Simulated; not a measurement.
# TlPH2O4, one structure, two calculations

Cell: a COD entry, its atoms then relaxed with PBE in this cell.

Space group P2_1/c (No. 14); a = 6.5160, b = 4.5180, c = 14.3080 Å, β = 91.76°.

| site | Wyckoff | site symmetry | x | y | z |
| --- | --- | --- | --- | --- | --- |
| Tl | 4e | 1 | 0.2650 | 0.0100 | 0.1310 |
| H5 | 4e | 1 | 0.7597 | 0.0232 | 0.1821 |
| H9 | 2d | -1 | 0.5000 | 0.5000 | 0.0000 |
| H11 | 2c | -1 | 0.0000 | 0.5000 | 0.0000 |
| P | 4e | 1 | 0.7587 | 0.4864 | 0.1212 |
| O17 | 4e | 1 | 0.6602 | 0.7302 | 0.1793 |
| O21 | 4e | 1 | 0.6074 | 0.3418 | 0.0484 |
| O25 | 4e | 1 | 0.8336 | 0.2278 | 0.1897 |
| O29 | 4e | 1 | 0.9513 | 0.6097 | 0.0726 |

One atom of each set is listed.

First run. All values are calculated (DFT, PBE, plane waves and PAW, scalar-relativistic, 420 eV cutoff, Γ-centred 3×5×2 k-points, Fermi–Dirac smearing 0.02 eV), not measured.

| site | V_zz (10²¹ V/m²) | η |
| --- | --- | --- |
| Tl | 6.30 | 0.62 |
| H5 | 1.75 | 0.11 |
| H9 | 0.57 | 0.39 |
| H11 | 0.58 | 0.43 |
| P | -2.18 | 0.76 |
| O17 | 8.35 | 0.12 |
| O21 | 9.29 | 0.46 |
| O25 | 10.88 | 0.67 |
| O29 | 9.39 | 0.51 |

Second run. The same atoms and settings, except that the functional is r2SCAN and the cutoff is 500 eV.

**Question.** Given the first result, estimate the second.

**Answer.** 

```tsv
site	V_zz	η	change of V_zz
Tl	6.00	0.62	-0.30
H5	1.63	0.12	-0.12
H9	0.43	0.53	-0.14
H11	0.44	0.58	-0.14
P	-2.28	0.79	-0.10
O17	8.52	0.13	+0.17
O21	9.48	0.48	+0.19
O25	11.09	0.68	+0.21
O29	9.57	0.51	+0.18
```

The largest change of V_zz is on Tl, from 6.30 to 6.00. In per cent, |V_zz| changes by -5 on Tl, -25 to -7 on H, +5 on P, +2 on O (all sites that start above 0.5). Where |V_zz| stays above 0.1, η moves most on H11, from 0.43 to 0.58.

Spin–orbit coupling is left out, which by the program's warning shifts gradients at and beside heavy atoms such as Tl by some per cent, and by up to a factor of two.
For the second run: The largest force is 0.6 eV/Å, so the atoms aren't at the calculated equilibrium and relaxing them would move these values.

Timing: of two timed runs behind this (inputs of 32 atoms), the shorter needed 62 s of wall time and the longer 3 min, on one thread of Intel Xeon 6975P-C (Granite Rapids). Launch command: `dft run input.yaml --threads 1 --pin off --max-ram 3072MiB --backend cpu --events-out ev --progress --plain --runs-dir out`. The hosts were shared, and the program was a development build.
